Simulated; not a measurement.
Input and output of a single-point calculation on InGaP2 (P1) from a database structure (HSE06). The cell was relaxed with r2SCAN and then strained (xy shear, engineering strain (angle) -1.18 %), with the atoms relaxed again with r2SCAN; k points keep the names of the unstrained zone.

Input (YAML):
```yaml
crystal:
  lattice:
    - [2.000586727, 1.1471434147, 6.5848576661]
    - [-2.0142627762, 1.1708310267, 6.5848576661]
    - [0.0136760492, -2.3179744415, 6.5848576661]
  atoms:
    - { symbol: In, position: [0.4986619912, 0.5024959397, 0.500599648] }
    - { symbol: Ga, position: [0.0002337576, 0.0001945237, 0.000249172] }
    - { symbol: P, position: [0.1200722161, 0.118581626, 0.1192983105] }
    - { symbol: P, position: [0.6310310351, 0.6287269106, 0.6298518695] }
kpoints:
  mp_grid: { grid: [6, 6, 6] }
  band_path:
    path:
      - [0.0, 0.0, 0.0]
      - [-0.5, -0.5, -0.5]
      - [-0.5, -0.1873191962, -0.8126808038]
      - [-0.1873191962, 0.1873191962, -0.5]
      - [0.0, 0.0, -0.5]
      - [0.0, 0.3436595981, -0.3436595981]
      - [-0.3436595981, 0.0, -0.6563404019]
      - [-0.5, 0.0, -0.5]
    npoints: 1
hamiltonian:
  xc: hse06
scf:
  occupations: { method: fixed }
  n_extra_bands: 5
output:
  forces: true
  stress: true
  eigenvalues: true
```

Run as `dft run input.yaml --threads 4 --pin off --max-ram 4608MiB --backend cpu --events-out ev --progress --plain --runs-dir out`. Wall time 5.5 min on 4 threads of Arm Neoverse V1, with other jobs on the host; peak host memory 4.1 GiB.

Question: What will the output look like, and what does it show?

Answer: Main lines of the log:
```
Functional definition: HSE06
Crystal: 4 atoms, lattice volume = 91.918 Å³
Basis set: ecut = 420 eV, 1793 PW (Γ), FFT grids on a1−a3, −a1+a2, a1
Bands: 23, of which v1, the nominal top of the filled ones, is band 18 counted from 1 (17 counted from 0)
Symmetry: 1 space group operations
Space group: P1 (ITA 1)
k-points: 112 of 216 (time reversal used)
Exchange kernel: α = 0.2500, screened, ω = 0.2079 Å⁻¹, Wigner–Seitz truncation, v(0) = 1046.7875 eV·Å³, q-mesh 6×6×6
hybrid outer 1: dexx = +1.519e-2 eV, tail = 3.50e-5 eV
hybrid outer 2: dexx = +1.037e-6 eV, tail = 1.54e-8 eV, Δε = 2.25e-3 eV, ΔF = 4.68e-3 eV/Å
NSCF: frozen V_eff on 8 k-points
hybrid SCF converged: 2 outer / 13 inner (+4 warm-up)
Free energy (F): -10898.960859 eV
Fermi energy:    6.619193 eV
--- Forces (eV/Å), atoms counted from 1 ---
  atom   1  In      0.00175      0.00003    -0.00398
  atom   2  Ga    -0.00492      0.00004    -0.02863
  atom   3  P     -0.00121    -0.00004      0.08131
  atom   4  P       0.00437    -0.00003    -0.04868
--- Stress (GPa, compression-positive) ---
        0.099717       0.551194      -0.143405
        0.551194       0.108783      -0.000755
       -0.143405      -0.000755       0.117432
  P = ⅓ Tr σ = 0.1086 GPa (1.086 kbar)
```
Iteration counts and the last digits belong to this one run.

The file bands.tsv (bands near the Fermi energy, numbered from 0, rounded):
```tsv
# k_distance	band_13	band_14	band_15	band_16	band_17	band_18	band_19	band_20	band_21
# fermi_ev = 6.619193
# [0, 0, 0] at k_distance = 0.000000
# [-0.5, -0.5, -0.5] at k_distance = 0.477093
# [-0.5, -0.1873191962, -0.8126808038] at k_distance = 1.450814
# [-0.1873191962, 0.1873191962, -0.5] at k_distance = 1.787819
# [0, 0, -0.5] at k_distance = 2.374153
# [0, 0.3436595981, -0.3436595981] at k_distance = 2.935404
# [-0.3436595981, 0, -0.6563404019] at k_distance = 3.258356
# [-0.5, 0, -0.5] at k_distance = 3.750217
# levels_relative_to = fermi_ev
0.000	-1.390	-1.321	-0.244	-0.077	0.000	1.449	2.461	4.550	4.634
0.477	-3.918	-1.143	-1.083	-0.499	-0.410	1.975	3.216	5.079	5.172
1.451	-6.171	-3.983	-3.680	-2.381	-2.121	3.259	3.399	5.728	6.132
1.788	-6.169	-3.984	-3.686	-2.386	-2.122	3.272	3.404	5.679	6.095
2.374	-5.919	-3.406	-3.251	-2.425	-1.840	2.672	3.561	5.260	5.460
2.935	-6.149	-4.134	-3.611	-2.505	-2.105	3.048	4.333	4.898	6.032
3.258	-6.159	-4.141	-3.584	-2.482	-2.116	3.009	4.353	4.903	6.158
3.750	-6.526	-2.866	-2.804	-1.284	-1.111	2.015	2.273	2.754	5.495
```
In order the rows are Γ, T, H₂, H₀, L, S₀, S₂, F.

With HSE06 the gap is 1.45 eV and direct, at Γ. The mean stress is close to zero (0.1 GPa). (The program warns that its thresholds are loose for a hybrid's stress.) The largest force is 0.08 eV/Å.

No spin polarisation and no zero-point or thermal motion.

No spin-orbit coupling is included; it can move band edges with weight on the heavy atoms by tenths of an eV.
